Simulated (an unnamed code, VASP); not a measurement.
**Two plane-wave programs on BP**

```
CELL_PARAMETERS angstrom
3.19974 0.00000 0.00000
-1.59987 2.77106 0.00000
0.00000 0.00000 5.30562
ATOMIC_POSITIONS crystal
B 0.66667 0.33333 0.50038
B 0.33333 0.66667 0.00038
P 0.66667 0.33333 0.87462
P 0.33333 0.66667 0.37462
```

Measurements of this composition are mostly on another form, of space group No. 216.

Alike in both runs: functional PBE; k mesh 12 × 12 × 6; occupations gaussian, width 0.02 eV; no spin polarisation.

The unnamed code relaxed the structure, and its values are those at the end. VASP's run is a single point on that final structure, the one shown.

```csv
,VASP,unnamed code
version,VASP 6.6.1,unnamed code
potentials or method,"VASP PAW PBE potentials, release 64 (B, P)","scalar-relativistic, plane waves, PAW"
plane-wave cutoff (eV),520,420
valence electrons in the cell,16,16
```

|  | VASP | unnamed code | unnamed code less VASP |
| --- | --- | --- | --- |
| gap on the k mesh at the Fermi level (eV) | 1.07 | 1.08 | +0.006 |
| least direct gap on the mesh (eV) | 2.73 | 2.74 | +0.005 |
| pressure (GPa) | -0.2 | 0.0 | +0.23 |

A k mesh can miss the band edges.

Cost of the runs:

- unnamed code: 5.8 s of wall time on 4 threads of an Intel Xeon 6975P-C (Granite Rapids), started by `dft run input.yaml --threads 4 --pin off --max-ram 8192MiB --backend cpu --events-out ev --progress --plain --runs-dir out`.

Each run was timed once on a shared host, so it is rough. The unnamed code's time covers its whole relaxation, of 6 steps. The unnamed code was a development build. These times show the scale of the cost.
